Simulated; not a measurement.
# GeS: short molecular dynamics

Aim: for GeS, follow short trajectories in a supercell.

Method: DFT PBE+D3(BJ), scalar-relativistic, plane waves, PAW.

## (1) The structure to begin with

The structure is orthorhombic, space group Cmcm (No. 63). Conventional cell: a = 3.868 Å, b = 11.058 Å, c = 3.862 Å, α = 90.00°, β = 90.00°, γ = 90.00°. Around Ge (site symmetry m2m) lie 1 S at 2.35 Å. S (site symmetry m2m) has 1 Ge at 2.35 Å as nearest neighbours.

Coordinates:

```
Ge S
1.0
    -1.93412    5.52900    3.86175
    -1.93412    5.52900   -3.86175
    -7.73648    0.00000    0.00000
Ge S
8 8
Direct
  0.26330 0.01330 0.43085
  0.76330 0.51330 0.43085
  0.26330 0.01330 0.93085
  0.76330 0.51330 0.93085
  0.23670 0.48670 0.06915
  0.73670 0.98670 0.06915
  0.23670 0.48670 0.56915
  0.73670 0.98670 0.56915
  0.47590 0.22590 0.32455
  0.97590 0.72590 0.32455
  0.47590 0.22590 0.82455
  0.97590 0.72590 0.82455
  0.02410 0.27410 0.17545
  0.52410 0.77410 0.17545
  0.02410 0.27410 0.67545
  0.52410 0.77410 0.67545
```

It goes back to an entry of the Materials Project, which need not be the stable form.

The cell is taken as given, not relaxed at this level.

## (2) Reference: the perfect supercell

input.yaml

```yaml
crystal:
  lattice:
    - [-1.9341189539, 5.5289978241, 3.86175071]
    - [-1.9341189539, 5.5289978241, -3.86175071]
    - [-7.7364758156, 0.0, 0.0]
  atoms:
    - { symbol: Ge, position: [0.26330015, 0.01330015, 0.430849925] }
    - { symbol: Ge, position: [0.76330015, 0.51330015, 0.430849925] }
    - { symbol: Ge, position: [0.26330015, 0.01330015, 0.930849925] }
    - { symbol: Ge, position: [0.76330015, 0.51330015, 0.930849925] }
    - { symbol: Ge, position: [0.23669985, 0.48669985, 0.069150075] }
    - { symbol: Ge, position: [0.73669985, 0.98669985, 0.069150075] }
    - { symbol: Ge, position: [0.23669985, 0.48669985, 0.569150075] }
    - { symbol: Ge, position: [0.73669985, 0.98669985, 0.569150075] }
    - { symbol: S, position: [0.47590328, 0.22590328, 0.32454836] }
    - { symbol: S, position: [0.97590328, 0.72590328, 0.32454836] }
    - { symbol: S, position: [0.47590328, 0.22590328, 0.82454836] }
    - { symbol: S, position: [0.97590328, 0.72590328, 0.82454836] }
    - { symbol: S, position: [0.02409672, 0.27409672, 0.17545164] }
    - { symbol: S, position: [0.52409672, 0.77409672, 0.17545164] }
    - { symbol: S, position: [0.02409672, 0.27409672, 0.67545164] }
    - { symbol: S, position: [0.52409672, 0.77409672, 0.67545164] }
  symmetry: { detect: false }
basis:
  ecutwfc: 420
kpoints:
  mp_grid: { grid: [2, 2, 2], shift: [0.5, 0.5, 0.5] }
hamiltonian:
  xc: pbe
  dispersion: d3bj
scf:
  occupations: { method: gaussian, width: 0.1 }
output:
  forces: true
  stress: true
  eigenvalues: true
```

Run with:

```bash
$ dft run input.yaml --threads 4 --pin off --max-ram 5120MiB --backend cpu --events-out ev --progress --plain --runs-dir out
```

The log of the run, cut to the lines that bear on the results:

```text
Warning: RAYON_NUM_THREADS=4 ignored (pool sized by the plan → 4); use --threads N
[...]
Pseudopotentials: kind: paw
Pseudopotential: Ge, paw, valence charge 14, recommended cutoff 420 eV (normal), Ge.paw
Pseudopotential: S, paw, valence charge 6, recommended cutoff 420 eV (normal), S.paw
Functional definition: PBE
[...]
Crystal: 16 atoms, lattice volume = 330.372 Å³
Basis set: ecut = 420 eV, 6469 PW (Γ), exchange–correlation on 96×96×108 points (8 copies of the dense FFT grid, shifted against one another)
Bands: 96, of which v1, the nominal top of the filled ones, is band 80 counted from 1 (79 counted from 0)
Symmetry: 1 space group operations
k-points: 4 of 8 (time reversal used)
[...]
SCF iter   1: F=—  HF=-41584.805616 eV  |F-HF|=—  |Δ(HF+E_count)|=         —  Δρ=2.15e-3  dr2=2.23e-2  ethr=1.77e-3  ⟨swp⟩=6.5  Hψ=1466  notcnv=0
[...]
SCF iter   7: F=-41584.799325 eV  HF=-41584.799325 eV  |F-HF|=3.45e-9  |Δ(HF+E_count)|=   4.89e-7  Δρ=1.79e-6  dr2=1.40e-8  ethr=6.25e-11  ⟨swp⟩=8.0  Hψ=1439  notcnv=0
WARN: dispersion: an atom stands within reach of a switch of its C6 between two reference coordination numbers of its element: through that C6 alone, e_disp changes by 0.025 eV or more while the distances to its neighbours run over a stretch of 0.05 Å that contains this geometry (sites [...]
SCF converged after 7 iterations
Free energy (F): -41584.799325 eV
[...]
E sigma→0 (E₀):  -41584.799325 eV
Fermi energy:    8.192592 eV
[...]
--- Forces (eV/Å), atoms counted from 1 ---
  atom   1  Ge     0.00443608    -0.29226097    -0.00000078
  atom   2  Ge     0.00443625    -0.29226211     0.00000066
  atom   3  Ge     0.00443365    -0.29225571    -0.00000006
  atom   4  Ge     0.00443377    -0.29225684    -0.00000004
  atom   5  Ge    -0.00443767     0.29225711     0.00000043
  atom   6  Ge    -0.00443733     0.29225718    -0.00000046
  atom   7  Ge    -0.00443210     0.29226105     0.00000071
  atom   8  Ge    -0.00443243     0.29226124    -0.00000045
[...]
--- Stress (GPa, compression-positive) ---
       -0.018776       0.026742      -0.000000
        0.026742       0.498566      -0.000000
       -0.000000      -0.000000      -0.115424
  P = ⅓ Tr σ = 0.1215 GPa (1.215 kbar)
--- Band table (eV) ---
[...]
```

It took 3.8 s on 4 threads of Arm Neoverse V1, shared host; peak memory 0.82 GiB.

## (3) A trajectory at 2600 K

41 steps of 6 fs with no thermostat (constant energy), velocities drawn for 2600 K, at 1.10 times the reference volume.

input.yaml: that of step 2 with these lines changed.

```diff
@@ -2,5 +2,5 @@
   lattice:
-    - [-1.9341189539, 5.5289978241, 3.86175071]
-    - [-1.9341189539, 5.5289978241, -3.86175071]
-    - [-7.7364758156, 0.0, 0.0]
+    - [-1.996552537, 5.7074745122, 3.9864084688]
+    - [-1.996552537, 5.7074745122, -3.9864084688]
+    - [-7.9862101482, 0.0, 0.0]
   atoms:
@@ -22,3 +22,2 @@
     - { symbol: S, position: [0.52409672, 0.77409672, 0.67545164] }
-  symmetry: { detect: false }
 basis:
@@ -31,3 +30,5 @@
 scf:
-  occupations: { method: gaussian, width: 0.1 }
+  occupations: { method: fermi_dirac, width: 0.2241 }
+  lower_state_search: "off"
+  convergence: { dr2_threshold: 1.0e-07 }
 output:
@@ -35,2 +36,8 @@
   stress: true
-  eigenvalues: true
+md:
+  timestep: 6.0
+  n_steps: 41
+  ensemble: nve
+  temperature: 2600.0
+  initial_velocities: maxwell_boltzmann
+  seed: 17760
```

Run with:

```bash
$ dft run input.yaml --threads 4 --pin off --max-ram 5120MiB --backend cpu --events-out ev --progress --plain --runs-dir out
```

The log of the run, cut to the lines that bear on the results:

```text
Warning: md: disabling space-group detection — thermal motion breaks the input geometry's symmetry, so no spatial operation reduces the k-mesh or symmetrises the density; time reversal is kept, so that k and −k are solved as one point where they differ and the mesh holds both, and exact [...]
Warning: output.stress: scf.convergence.dr2_threshold = 1e-7 eV (the SCF's general default) is looser than the 1.6e-9 eV advised for a printed stress (1e-10 eV for each atom of the cell: 16). What an SCF threshold leaves in a stress goes as its square root, and in the free energy as the [...]
Warning: RAYON_NUM_THREADS=4 ignored (pool sized by the plan → 4); use --threads N
band count auto-derived: 102 (N_el = 160.0; filled up to band 80; 96 by the electrons, moments and atoms)
[...]
Pseudopotentials: kind: paw
Pseudopotential: Ge, paw, valence charge 14, recommended cutoff 420 eV (normal), Ge.paw
Pseudopotential: S, paw, valence charge 6, recommended cutoff 420 eV (normal), S.paw
Functional definition: PBE
[...]
Crystal: 16 atoms, lattice volume = 363.410 Å³
Basis set: ecut = 420 eV, 7107 PW (Γ), exchange–correlation on 100×100×108 points (8 copies of the dense FFT grid, shifted against one another)
Bands: 102, of which v1, the nominal top of the filled ones, is band 80 counted from 1 (79 counted from 0)
Symmetry: 1 space group operations
k-points: 4 of 8 (time reversal used)
[...]
SCF iter   1: F=—  HF=-41584.659863 eV  |F-HF|=—  |Δ(HF+E_count)|=         —  Δρ=1.97e-3  dr2=2.29e-2  ethr=1.77e-3  ⟨swp⟩=6.0  Hψ=1494  notcnv=0
[...]
WARN: dispersion: an atom stands within reach of a switch of its C6 between two reference coordination numbers of its element: through that C6 alone, e_disp changes by 0.025 eV or more while the distances to its neighbours run over a stretch of 0.05 Å that contains this geometry (sites [...]
md step     0: t =     0.00 fs  T =  2600.0 K  F+E_penalty+E_count = -41584.65391413 eV  E_kin = 5.041140 eV  conserved = -41579.61277418 eV  P_inst = -2.9668 GPa  (7 SCF iters)
[...]
md step     1: t =     6.00 fs  T =  2543.4 K  F+E_penalty+E_count = -41584.54400186 eV  E_kin = 4.931485 eV  conserved = -41579.61251701 eV  P_inst = -2.8739 GPa  (7 SCF iters, 3 dispersion substeps)
[...]
SCF iter   7: F=-41584.256063 eV  HF=-41584.256063 eV  |F-HF|=1.51e-8  |Δ(HF+E_count)|=   3.06e-7  Δρ=1.92e-6  dr2=1.66e-8  ethr=6.25e-11  ⟨swp⟩=4.0  Hψ=1228  notcnv=0
```

## (4) The output, continued: dynamics (nve) at 2600 K, volume x 1.1

Output, continued, cut to the lines that bear on the results:

```text
WARN: dispersion: an atom stands within reach of a switch of its C6 between two reference coordination numbers of its element: through that C6 alone, e_disp changes by 0.025 eV or more while the distances to its neighbours run over a stretch of 0.05 Å that contains this geometry (sites [...]
md step     2: t =    12.00 fs  T =  2396.6 K  F+E_penalty+E_count = -41584.25606347 eV  E_kin = 4.646819 eV  conserved = -41579.60924440 eV  P_inst = -2.4705 GPa  (7 SCF iters, 3 dispersion substeps)
[...]
md step    12: t =    72.00 fs  T =  1325.9 K  F+E_penalty+E_count = -41582.17693431 eV  E_kin = 2.570783 eV  conserved = -41579.60615150 eV  P_inst = 1.8601 GPa  (5 SCF iters, 3 dispersion substeps)
[...]
md step    22: t =   132.00 fs  T =  1162.4 K  F+E_penalty+E_count = -41581.85628086 eV  E_kin = 2.253748 eV  conserved = -41579.60253238 eV  P_inst = 1.6341 GPa  (5 SCF iters, 3 dispersion substeps)
[...]
SCF converged after 7 iterations
Free energy (F): -41582.557531 eV
[...]
E sigma→0 (E₀):  -41582.400705 eV
Entropy (-TS):   -0.313653 eV (-19.603 meV/atom)
Fermi energy:    6.681833 eV
[...]
--- Forces (eV/Å), atoms counted from 1 ---
  atom   1  Ge     0.22708363     0.89340241     0.17077210
  atom   2  Ge     0.22353241    -0.72416930    -0.22333771
  atom   3  Ge    -0.69137866     0.72323058    -0.59037713
  atom   4  Ge    -0.76321896     0.57201846    -0.16654850
  atom   5  Ge     0.04524573    -0.61024387     0.40915735
  atom   6  Ge    -0.02510002    -0.13821568    -0.52225670
  atom   7  Ge     0.01605104     0.70764531     0.49644334
  atom   8  Ge    -0.13014517     0.63255550    -0.19145924
[...]
--- Stress (GPa, compression-positive) ---
       -3.363009       0.921087      -0.530599
        0.921087      -2.498775       1.039728
       -0.530599       1.039728      -2.834840
  P = ⅓ Tr σ = -2.8989 GPa (-28.989 kbar)
--- MD trajectory: 41 steps, t = 0.0 → 246.0 fs ---
  final state: T = 1522.8 K   F+E_penalty+E_count = -41582.55753129 eV   E_kin = 2.952581 eV
  conserved energy: peak-to-peak 1.715e-2 eV (1.072e-3 eV/atom) over 246.0 fs
```

Run time: 2.9 min. Hardware: 4 threads of Arm Neoverse V1, shared host; peak memory 1 GiB.

## (5) Along the run

One row in 2; energies are changes from the first frame, and the pressure holds the kinetic part:

| time (fs) | T (K) | potential (meV/atom) | conserved (meV/atom) | pressure (GPa) |
| --- | --- | --- | --- | --- |
| 0.0 | 2600 | 0.0 | 0.00 | -3.0 |
| 12.0 | 2397 | 24.9 | 0.22 | -2.5 |
| 24.0 | 1999 | 73.7 | 0.91 | -1.4 |
| 36.0 | 1703 | 109.1 | 0.42 | 0.0 |
| 48.0 | 1466 | 138.2 | 0.83 | 1.5 |
| 60.0 | 1367 | 149.9 | 0.45 | 2.2 |
| 72.0 | 1326 | 154.8 | 0.41 | 1.9 |
| 84.0 | 1280 | 160.3 | 0.40 | 1.9 |
| 96.0 | 1221 | 167.5 | 0.47 | 2.1 |
| 108.0 | 1144 | 177.1 | 0.58 | 1.8 |
| 120.0 | 1094 | 183.3 | 0.83 | 1.3 |
| 132.0 | 1162 | 174.9 | 0.64 | 1.6 |
| 144.0 | 1287 | 159.6 | 0.51 | 2.2 |
| 156.0 | 1406 | 145.1 | 0.40 | 2.3 |
| 168.0 | 1455 | 138.9 | 0.17 | 1.8 |
| 180.0 | 1336 | 153.5 | 0.35 | 1.4 |
| 192.0 | 1125 | 179.7 | 0.88 | 1.0 |
| 204.0 | 1054 | 188.4 | 1.07 | 0.6 |
| 216.0 | 1202 | 170.0 | 0.56 | 0.1 |
| 228.0 | 1362 | 150.6 | 0.51 | -0.7 |
| 240.0 | 1481 | 136.2 | 0.59 | -1.7 |

Positions and forces at chosen times:

```xyz
16
Lattice="-1.997 5.707 3.986 -1.997 5.707 -3.986 -7.986 0.000 0.000" Properties=species:S:1:pos:R:3:forces:R:3 pbc="T T T" time_fs=162.0 T_K=1448
Ge   -3.465    1.355    0.937   -0.567   -0.333    0.690
Ge   -6.129    7.009    1.104   -0.038    0.397   -0.586
Ge   -8.287    1.684    0.722    0.026   -0.579    0.696
Ge  -10.153    7.320    1.604    0.512    0.498   -1.039
Ge   -1.548    5.606   -0.341   -0.849   -0.817   -0.151
Ge   -4.747   10.091   -1.012    1.053    0.001   -0.529
Ge   -6.079    3.843   -1.221    0.490    0.235   -0.732
Ge   -7.864    9.323   -1.129   -0.479   -0.166    0.419
S    -4.096    3.611    1.040   -0.154    0.707   -0.165
S    -6.136    9.781    0.795    0.046   -0.770   -0.242
S    -7.659    3.856    0.468   -0.872    0.516    1.052
S    -9.677    9.573    0.889   -0.394   -0.728    0.368
S    -2.165    1.791   -1.032    0.586    0.041   -0.232
S    -3.801    7.783   -1.291    0.239   -0.607   -0.067
S    -5.900    1.341   -1.372   -0.199    0.149    0.742
S    -7.679    6.631   -0.997    0.600    1.456   -0.225
16
Lattice="-1.997 5.707 3.986 -1.997 5.707 -3.986 -7.986 0.000 0.000" Properties=species:S:1:pos:R:3:forces:R:3 pbc="T T T" time_fs=246.0 T_K=1523
Ge   -3.553    1.300    0.874    0.227    0.893    0.171
Ge   -5.986    6.980    1.194    0.224   -0.724   -0.223
Ge   -7.897    1.542    1.036   -0.691    0.723   -0.590
Ge   -9.741    7.251    1.483   -0.763    0.572   -0.167
Ge   -1.915    5.683   -0.642    0.045   -0.610    0.409
Ge   -4.586    9.894   -0.954   -0.025   -0.138   -0.522
Ge   -5.981    3.973   -1.439    0.016    0.708    0.496
Ge   -8.428    9.714   -1.266   -0.130    0.633   -0.191
S    -4.038    3.857    1.010    0.302   -0.671    0.265
S    -5.627    9.175    1.185   -0.292    1.217   -0.069
S    -8.329    3.974    0.524    1.113   -0.455    0.627
S    -9.821    9.689    0.870    0.002   -0.874    0.293
S    -1.773    1.099   -1.020    0.062   -0.201    0.115
S    -3.927    7.280   -1.365   -0.081   -0.017    0.439
S    -5.990    1.587   -0.924   -0.131   -0.233   -0.610
S    -8.030    7.461   -0.928    0.123   -0.824   -0.441
```

Pair distribution functions g(r) over the second half, up to half the cell's height:

| r (Å) | Ge-S | Ge-Ge | S-S |
| --- | --- | --- | --- |
| 2.05 | 0.0 | 0.0 | 0.0 |
| 2.15 | 0.5 | 0.0 | 0.0 |
| 2.25 | 1.4 | 0.0 | 0.0 |
| 2.35 | 3.2 | 0.0 | 0.0 |
| 2.45 | 4.2 | 0.1 | 0.0 |
| 2.55 | 3.8 | 0.2 | 0.0 |
| 2.65 | 2.1 | 0.2 | 0.0 |
| 2.75 | 2.6 | 0.3 | 0.0 |
| 2.85 | 1.0 | 0.5 | 0.0 |
| 2.95 | 0.8 | 0.1 | 0.0 |
| 3.05 | 0.8 | 0.3 | 0.2 |
| 3.15 | 0.9 | 1.0 | 0.8 |

## (6) Outcome

| quantity | value |
| --- | --- |
| mean temperature, second half (2600 K run) | 1288 K, spread 143 K |
| mean pressure, second half (2600 K run) | 0.8 GPa |
| mean potential energy above the perfect cell (2600 K run) | 169 meV/atom |
| mean square move, first to last frame (2600 K run) | Ge 0.53, S 0.16 Å² |
| largest change of the conserved energy (2600 K run) | 1.07 meV/atom |

**Reading.** Over the second half of the 2600 K run the temperature averages 1288 K, with a standard deviation of 143 K; without a thermostat part of the starting kinetic energy has gone into potential energy. The conserved energy moves by 1.07 meV/atom, 0.3 % of the kinetic energy at the starting temperature, which is small. Among the stored frames no atom gets farther than 1.7 Å from its first place (drift of the whole removed), against a shortest distance of 2.43 Å, so some atoms may be leaving their sites. The time step is on the long side for these atoms. The trajectories are far too short for converged averages. The log warns that the dispersion term switches its coefficients with the atoms' coordination near these geometries, so kinks or extra dips may come from it and not from the bonding.
